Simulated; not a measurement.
Input and command of a plane-wave DFT calculation:

```yaml
crystal:
  lattice:
    - [4.3139984447, 0.0, 0.0]
    - [-2.1569992223, 3.736032245, 0.0]
    - [0.0, 0.0, 5.512]
  atoms:
    - { symbol: Sn, position: [0.3333333333, 0.6666666667, 0.25] }
    - { symbol: Sn, position: [0.6666666667, 0.3333333333, 0.75] }
    - { symbol: Au, position: [0.0, 0.0, 0.0] }
    - { symbol: Au, position: [0.0, 0.0, 0.5] }
basis:
  ecutwfc: 420
kpoints:
  mp_grid: { grid: [12, 12, 8] }
hamiltonian:
  xc: pbe
scf:
  occupations: { method: gaussian, width: 0.1 }
output:
  forces: true
  stress: true
  eigenvalues: true
relax:
  adjacent_minimum: "off"
  f_tol: 0.01
  max_steps: 60
  cell: { stress_tol: 0.05 }
```

```bash
dft run input.yaml --threads 1 --pin off --max-ram 2560MiB --backend cpu --events-out ev --progress --plain --runs-dir out
```

Processor: Intel(R) Xeon(R) Platinum 8259CL CPU @ 2.50GHz (Skylake/Cascade Lake), 1 thread, on a host shared with other jobs.

Task: How long does it run, and how much memory does it take?

Result: About 78 s on 1 thread of Intel(R) Xeon(R) Platinum 8259CL CPU @ 2.50GHz (Skylake/Cascade Lake), on a shared host, peak memory 0.6 GiB. It solves 40 bands at 95 k points (the mesh reduced by symmetry) with about 1837 plane waves (on the last cell), in 28 SCF iterations over 5 ionic steps.
